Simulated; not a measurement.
# YSn3: further runs on the relaxed cell

An exercise on one series of results from a longer session: the logs are not shown, and one member is left open.

Computed with an electronic-structure code (DFT r2SCAN, scalar-relativistic, plane waves, PAW, unless a step's input says otherwise).

1 further run of the same task is left out (set aside as unsound or not needed).

## The starting structure

Symmetry: Pm-3m, No. 221, cubic system. The conventional cell has a = 4.698 Å, b = 4.698 Å, c = 4.698 Å, α = 90.00°, β = 90.00°, γ = 90.00°. Y (site symmetry m-3m) is surrounded by 12 Sn at 3.32 Å. Sn (site symmetry 4/mmm) is surrounded by 4 Y at 3.32 Å and 8 Sn at 3.32 Å.

Coordinates:

```cif
data_structure
_symmetry_space_group_name_H-M 'P 1'
_symmetry_Int_Tables_number 1
_cell_length_a 4.6979
_cell_length_b 4.6979
_cell_length_c 4.6979
_cell_angle_alpha 90.000
_cell_angle_beta 90.000
_cell_angle_gamma 90.000
_cell_volume 103.68
loop_
_atom_site_label
_atom_site_type_symbol
_atom_site_fract_x
_atom_site_fract_y
_atom_site_fract_z
_atom_site_occupancy
Y1 Y 0.00000 0.00000 0.00000 1
Sn1 Sn 0.00000 0.50000 0.50000 1
Sn2 Sn 0.50000 0.00000 0.50000 1
Sn3 Sn 0.50000 0.50000 0.00000 1
```

It is the result of an earlier relaxation at this level (volume 25.92 Å³/atom; gap on the mesh: none (metal)).

Set-up of the first run:

input.yaml

```yaml
crystal:
  lattice:
    - [4.6978958289, 0.0, 0.0]
    - [0.0, 4.6978958289, 0.0]
    - [0.0, 0.0, 4.6978958289]
  atoms:
    - { symbol: "Y", position: [0.0, 0.0, 0.0] }
    - { symbol: Sn, position: [0.0, 0.5, 0.5] }
    - { symbol: Sn, position: [0.5, 0.0, 0.5] }
    - { symbol: Sn, position: [0.5, 0.5, 0.0] }
basis:
  ecutwfc: 500
kpoints:
  mp_grid: { grid: [10, 10, 10] }
  band_path:
    path:
      - [[0.0, 0.0, 0.0], [0.0, 0.5, 0.0], [0.5, 0.5, 0.0], [0.0, 0.0, 0.0], [0.5, 0.5, 0.5], [0.0, 0.5, 0.0]]
      - [[0.5, 0.5, 0.5], [0.5, 0.5, 0.0]]
    npoints: 14
hamiltonian:
  xc: r2scan
scf:
  occupations: { method: gaussian, width: 0.1 }
  n_extra_bands: 10
output:
  forces: true
  stress: true
  eigenvalues: true
  populations: true
  dos: { projected: true, de: 0.02, nscf_kmesh: { grid: [15, 15, 15] } }
  bader: true
  write_density: true
  write_potential: true
  elf: true
  volumetric_format: npy
```

Launch:

```console
dft run input.yaml --threads 1 --pin off --max-ram 2560MiB --backend cpu --events-out ev --progress --plain --runs-dir out
```

Steps of the session up to this table: Static run: bands, density of states and charges; The cell as listed, for comparison; The cell scaled to 0.97 of its volume; The cell scaled to 1.03 of its volume; The cell scaled to 0.94 of its volume; The cell scaled to 1.06 of its volume; Point at V/V0 = 0.91; The cell scaled to 1.10 of its volume; The cell scaled to 0.88 of its volume.

One of the session's tables, all rows but one given; the rest of the session is left out.

It belongs to the step «Fit of the equation of state». 

```
volume (Å³/atom)  energy above the lowest point (meV/atom)  pressure (GPa)
          22.810                                      90.8           10.54
          23.588                                      48.0            7.22
          24.366                                      20.0            4.40
          25.143                                       4.6            2.00
          25.921                                       0.0           -0.03
          26.699                                       4.4           -1.75
          27.476                                         ?               ?
          28.513                                      42.6           -4.84
```

**Question.** Estimate the row for volume (Å³/atom) = 27.476.

Worked estimate for «energy above the lowest point (meV/atom)». A straight line through the neighbours (26.699, 4.4) and (28.513, 42.6) gives 4.4 + (42.6 − 4.4) × (27.476 − 26.699) / (28.513 − 26.699) = 20.8; a parabola fitted to 3 rows on both sides gives 16.0.

As computed: energy above the lowest point (meV/atom): 16.5; pressure (GPa): -3.21. In «energy above the lowest point (meV/atom)» the line misses by +4.3 and the parabola by -0.5.

Wall-clock times with 4 atoms in the input, where recorded: r2SCAN single point (9 runs), 21 to 69 s each; r2SCAN cell relaxation, 86 s. They ran on one thread of Arm Neoverse V1 or Arm Neoverse V2. The times give a sense of scale, and aren't a controlled comparison. The hosts were shared, and the program was a development build.
